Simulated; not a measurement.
Crystal: AgI.

```
CELL_PARAMETERS angstrom
0.00000 3.23650 3.23650
3.23650 0.00000 3.23650
3.23650 3.23650 0.00000
ATOMIC_POSITIONS crystal
I 0.75000 0.75000 0.75000
Ag 0.00000 0.00000 0.00000
```

Measurements of this composition are mostly on another form, of space group No. 229.

Base run:

* Program: an electronic-structure code
* Functional: PBE
* Potentials or basis: all-electron LAPW, scalar-relativistic
* Cutoff: 251 eV (chosen from the basis error)
* Basis error allowed: 0.001 eV/atom
* k mesh: 7 × 7 × 7
* Occupations: fermi-dirac, width 0.05 eV
* Spin: no spin polarisation
* Hubbard terms: Ag d U = 8 eV

Its results: band gap on the k mesh 2.05 eV, direct; pressure 3.2 GPa.

**Question.** The run is repeated on the same cell with these changes: hubbard terms from Ag d U = 8 eV to Ag d U = 5 eV. What comes out?

**Answer.** Band gap on the k mesh 1.87 eV, direct; pressure 2.9 GPa.

Caveats: U is the effective U less J, on atomic orbitals that reach past the spheres; spin-orbit coupling is left out, which moves the levels of the heavy elements.

Of two timed runs behind this (inputs of 2 atoms), the shorter needed 12 s of wall time and the longer 13 s, on one thread of Arm Neoverse V2. Launch command: `dft run input.yaml --threads 1 --pin off --max-ram 3072MiB --backend cpu --events-out ev --progress --plain --runs-dir out`. The hosts were shared, and the program was a development build.
